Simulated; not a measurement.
**LaAs: from pressures at one cell to lattice constants**

```
La As
1.0
     0.00000    3.06250    3.06250
     3.06250    0.00000    3.06250
     3.06250    3.06250    0.00000
La As
1 1
Cartesian
  0.0000 0.0000 0.0000
  3.0625 3.0625 3.0625
```

The cell is COD entry 9008656, as deposited and not checked against the literature; nothing was relaxed.

No spin–orbit coupling, which matters for the heavy atoms here.

All-electron LAPW, scalar-relativistic.

Settings: a Γ-centred 12×12×12 k mesh, Fermi–Dirac smearing of 0.05 eV, basis error target 1 meV/atom, no spin polarisation.

With PBE, a Birch–Murnaghan fit over five volumes gives V0 = 29.72 Å³/atom, B0 = 65.1 GPa and B0′ = 4.06. At the listed cell (28.72 Å³/atom) the functionals give these pressures:

```tsv
functional	P (GPa)
PBE	2.38
LDA	-2.11
PBEsol	-0.49
r²SCAN	2.79
```

Task: Taking the stiffness at this cell, B = B0 + B0′P = 74.7 GPa, to hold for all functionals, estimate each one's zero-pressure volume for this shape.

Result: Murnaghan's form from the cell, V0 = V (1 − B0′P/B)^(−1/B0′), gives LDA 27.96, PBEsol 28.54, r²SCAN 29.91 Å³/atom, against 29.72 for PBE; in length, LDA -2.0 %, PBEsol -1.3 %, r²SCAN +0.2 % from PBE. Each functional's own stiffness differs, by 20 to 30 % at times, and the shifts of volume are uncertain by as much.

Task: A second r²SCAN run at V/V(cell) = 1.04 gives -0.14 GPa. Use both r²SCAN points to improve its estimate.

Result: The mean modulus over that step is −ΔP/Δln V = 75 GPa. A Murnaghan curve with the same B0′ through both points has B0 = 69 GPa and V0 = 29.81 Å³/atom, which replaces the first estimate of 29.91.

Time and hardware: 9 timed runs behind this (inputs of 2 atoms) took 8.4 to 20 s of wall time each (median 9.5 s), on one thread (processor not recorded). The program was a development build.
